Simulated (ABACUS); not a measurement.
The system is TaSe2.

```
CELL_PARAMETERS angstrom
3.50985 0.00000 0.00000
-1.75492 3.03962 0.00000
0.00000 0.00000 6.59960
ATOMIC_POSITIONS crystal
Ta 0.00000 0.00000 0.00000
Se 0.33333 0.66667 0.24661
Se 0.66667 0.33333 0.75339
```

The cell is a database's computed one.

Below is the output of ABACUS 3.10.1 for this cell. Logs are shortened: lines on timing, memory, paths and dates and some standing lists are left out, and cuts for length are marked.

```text
ABACUS v3.10.1

               Atomic-orbital Based Ab-initio Computation at UStc

 ------------------------------------------------------------------------------------

 READING GENERAL INFORMATION
                           global_out_dir = OUT.TaSe2/
                           global_in_card = INPUT
                               pseudo_dir = ./
[... 8 lines left out ...]

 READING ATOM TYPE 1
                               atom label = Ta
                      L=0, number of zeta = 3
                      L=1, number of zeta = 2
                      L=2, number of zeta = 2
                      L=3, number of zeta = 1
             number of atom for this type = 1

 READING ATOM TYPE 2
                               atom label = Se
                      L=0, number of zeta = 2
                      L=1, number of zeta = 2
                      L=2, number of zeta = 2
             number of atom for this type = 2

                        TOTAL ATOM NUMBER = 3
DIRECT COORDINATES
    atom                   x                   y                   z     mag                  vx                  vy                  vz
taud_Ta1            0.0000000000        0.0000000000        0.0000000000  0.0000        0.0000000000        0.0000000000        0.0000000000
taud_Se1            0.3333333333        0.6666666667        0.2466072700  0.0000        0.0000000000        0.0000000000        0.0000000000
taud_Se2            0.6666666667        0.3333333333        0.7533927300  0.0000        0.0000000000        0.0000000000        0.0000000000

                          Volume (Bohr^3) = 475.14
                             Volume (A^3) = 70.4084

 Lattice vectors: (Cartesian coordinate: in unit of a_0)
             +3.50985                  +0                  +0
             -1.75492            +3.03962                  +0
                   +0                  +0             +6.5996
 Reciprocal vectors: (Cartesian coordinate: in unit of 2 pi/a_0)
            +0.284913           +0.164494                  -0
                   -0           +0.328989                  -0
[... 254 lines left out ...]
 E_KohnSham     -615.2855693712      -8371.3896406229
 E_Harris       -614.2140375193      -8356.8107018477
 E_Fermi        0.8191235677         11.1447478870
----------------------------------------------------------
[... 91 lines left out ...]
 Density error is 3.57251863331e-08
----------------------------------------------------------
     Energy           Rydberg                 eV
----------------------------------------------------------
 E_KohnSham     -615.3073073385      -8371.6854008404
 E_KS(sigma->0) -615.3066816804      -8371.6768883261
 E_Harris       -615.3073076083      -8371.6854045117
 E_band         -66.5904451276       -906.0094860922
 E_one_elec     -335.3079404942      -4562.0985753665
 E_Hartree      178.5646769248       2429.4970677064
 E_xc           -126.4601242664      -1720.5782598117
 E_Ewald        -332.1026681865      -4518.4886083400
 E_entropy(-TS) -0.0012513161        -0.0170250285
 E_descf        0.0000000000         0.0000000000
 E_exx          0.0000000000         0.0000000000
 E_Fermi        0.8152926442         11.0926254988
----------------------------------------------------------

 charge density convergence is achieved
 final etot is -8371.6854008 eV
 EFERMI = 11.092625499 eV

 STATE ENERGY(eV) AND OCCUPATIONS    NSPIN == 1
 1/43 kpoint (Cartesian) = 0.0000 0.0000 0.0000 (1995 pws)
       1       -57.8649     0.00617284
       2       -36.7868     0.00617284
       3       -36.7868     0.00617284
       4       -36.7865     0.00617284
       5       -36.7865     0.00617284
       6       -36.7738     0.00617284
[... 170 lines left out ...]
      27        14.8008    2.28893e-34
      28        17.3787    9.30674e-57

[... levels at 37 further k points ...]

 correction force for each atom along direction 1 is 1.04199e-15
 correction force for each atom along direction 2 is -2.98083e-15
 correction force for each atom along direction 3 is 4.39926e-15
------------------------------------------------------------------------------------------
 TOTAL-FORCE (eV/Angstrom)
------------------------------------------------------------------------------------------
                       Ta1         0.0000000000         0.0000000000         0.0000000000
                       Se1         0.0000000000         0.0000000000         0.4598690156
                       Se2         0.0000000000         0.0000000000        -0.4598690156
------------------------------------------------------------------------------------------

----------------------------------------------------------------
 TOTAL-STRESS (KBAR)
----------------------------------------------------------------
        18.5131824247         0.0000000003         0.0000000000
         0.0000000003        18.5131824246        -0.0000000000
         0.0000000000         0.0000000000        35.9289622861
----------------------------------------------------------------
 TOTAL-PRESSURE: 24.318442 KBAR

 --------------------------------------------
 !FINAL_ETOT_IS -8371.6854008403606713 eV
 --------------------------------------------
```

Problem. What input gives this log?

Solution. Single point with PBE, no spin polarisation. The files as run (others can give the same):

INPUT
```
INPUT_PARAMETERS
suffix              TaSe2
calculation         scf
basis_type          lcao
pseudo_dir          ./
orbital_dir         ./
symmetry            1
dft_functional      pbe
ecutwfc             100
pseudo_rcut         10
nspin               1
nbands              28
ks_solver           genelpa
smearing_method     fd
smearing_sigma      0.00367493
scf_thr             1e-07
scf_nmax            100
mixing_type         broyden
mixing_beta         0.7
cal_force           1
cal_stress          1
out_mul             1
```

STRU
```
ATOMIC_SPECIES
Ta 180.9479 Ta.upf
Se 78.9710 Se.upf

NUMERICAL_ORBITAL
Ta_confined-atom_7au_3s2p2d1f.orb
Se_confined-atom_7au_2s2p2d.orb

LATTICE_CONSTANT
1.8897261246

LATTICE_VECTORS
3.5098476785 0.0000000000 0.0000000000
-1.7549238393 3.0396172530 0.0000000000
0.0000000000 0.0000000000 6.5995988500

ATOMIC_POSITIONS
Direct

Ta
0.0
1
0.0000000000 0.0000000000 0.0000000000 1 1 1

Se
0.0
2
0.3333333333 0.6666666667 0.2466072700 1 1 1
0.6666666667 0.3333333333 0.7533927300 1 1 1
```

KPT
```
K_POINTS
0
Gamma
9 9 4 0 0 0
```

Potentials or basis: PseudoDojo NC SR 0.4.1 PBE standard, DZP LCAO (the cutoffs set its grid).
Launch:
```sh
$ OMP_NUM_THREADS=1 mpirun -np 4 abacus > log
```

Caveat: the atomic orbitals were generated for these runs and aren't a published set; the basis of atomic orbitals isn't converged, which shifts pressures, moduli and gaps.

Timing: the PBE single point behind this (3 atoms in its input) took 6.4 s of wall time on 4 MPI ranks of AMD EPYC 7B13 (Zen 3). The host was shared, so the time is rough.
